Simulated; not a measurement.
Crystal: HfTaN2.

```
Ta Hf N
1.0
     1.58632    0.91586    5.13439
    -1.58632    0.91586    5.13439
     0.00000   -1.83172    5.13439
Ta Hf N
1 1 2
Cartesian
  0.0000 0.0000 7.7016
  0.0000 0.0000 0.0000
  0.0000 0.0000 11.5478
  0.0000 0.0000 3.8554
```

The cell comes from a database or a generator and needn't be the stable form of this composition.

Base run:

```yaml
Program: an electronic-structure code
Functional: LDA
Potentials_or_basis: all-electron LAPW, scalar-relativistic
Cutoff: 324 eV (chosen from the basis error)
Basis_error_allowed: 0.002 eV/atom
k_mesh: 10 × 10 × 10
Occupations: fermi-dirac, width 0.05 eV
Spin: no spin polarisation
```

Its results: pressure -14.0 GPa; largest force 0.260 eV/Å.

Q: The run is repeated on the same cell with these changes: functional from LDA to PBEsol. What comes out?

A: Pressure -7.7 GPa; largest force 0.257 eV/Å.

PBEsol binds less tightly than LDA, so the same cell stands under more pressure.

Wall-clock times with 4 atoms in the input: PBEsol band structure, 73 s; LDA band structure, 74 s. They ran on 2 threads of Arm Neoverse V1. This isn't a like-for-like benchmark. The hosts were shared, so the times are rough. The program was a development build.
